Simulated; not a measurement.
The system is EuZn2Sb2.

```
CELL_PARAMETERS angstrom
4.51087 0.00000 0.00000
-2.25543 3.90652 0.00000
0.00000 0.00000 7.52255
ATOMIC_POSITIONS crystal
Eu 0.00000 0.00000 0.00000
Sb 0.33333 0.66667 0.26743
Sb 0.66667 0.33333 0.73257
Zn 0.33333 0.66667 0.63850
Zn 0.66667 0.33333 0.36150
```

The cell is a database's computed one.

- Program: an electronic-structure code
- Task: relaxation of cell and atoms
- Functional: RPBE
- Dispersion: D4
- Potentials or basis: built-in PAW
- Cutoff: 420 eV (not typed: the program's choice for these potentials)
- k mesh: 7 × 7 × 4
- Occupations: fermi-dirac, width 0.05 eV
- Spin: collinear spin, ferromagnetic start
- Starting moments: [7.0, 0.0, 0.0, 0.0, 0.0] μB

At the start: volume 26.51 Å³/atom.

Task: Where does the relaxation end?

Result: It ends after 6 steps and the volume is 25.55 Å³/atom (-3.6 %); space group P-3m1 (No. 164, to 0.05 Å); moment 6.95 μB per cell.

The path:
| step | energy change (eV) | largest force (eV/Å) | volume (Å³) |
| --- | --- | --- | --- |
| 1 | 0.0000 | 0.1374 | 132.56 |
| 2 | -0.0336 | 0.0801 | 127.03 |
| 3 | -0.0363 | 0.0410 | 127.81 |
| 4 | -0.0368 | 0.0088 | 127.94 |
| 5 | -0.0369 | 0.0034 | 127.76 |
| 6 | -0.0347 | 0.0031 | 127.76 |

Final structure:
```cif
data_structure
_symmetry_space_group_name_H-M 'P 1'
_symmetry_Int_Tables_number 1
_cell_length_a 4.4965
_cell_length_b 4.4965
_cell_length_c 7.2964
_cell_angle_alpha 90.000
_cell_angle_beta 90.000
_cell_angle_gamma 120.000
_cell_volume 127.76
loop_
_atom_site_label
_atom_site_type_symbol
_atom_site_fract_x
_atom_site_fract_y
_atom_site_fract_z
_atom_site_occupancy
Eu1 Eu 0.00000 0.00000 0.00000 1
Sb1 Sb 0.33333 0.66667 0.26119 1
Sb2 Sb 0.66667 0.33333 0.73881 1
Zn1 Zn 0.33333 0.66667 0.63859 1
Zn2 Zn 0.66667 0.33333 0.36141 1
```

Caveat: the plane-wave basis is chosen anew once the cell has moved, so the energies of steps on either side of that aren't comparable; a cell with one magnetic atom can't hold antiferromagnetic order, which such compounds often take; without U or exact exchange the f levels are misplaced, which can close gaps and shift moments and volumes; the PAW data sets come from PBE, with cores solved anew for the run's functional, which leaves a small shift of forces and pressure.

Cost: the RPBE+D4 cell relaxation behind this (5 atoms in its input) took 93 s (wall time) on 2 threads of Intel Xeon Platinum 8259CL (Skylake/Cascade Lake), with a peak memory of 0.71 GiB. Command: `dft run input.yaml --threads 2 --pin off --max-ram 5632MiB --backend cpu --events-out ev --progress --plain --runs-dir out`. The host was shared, so the time is rough. The program was a development build.
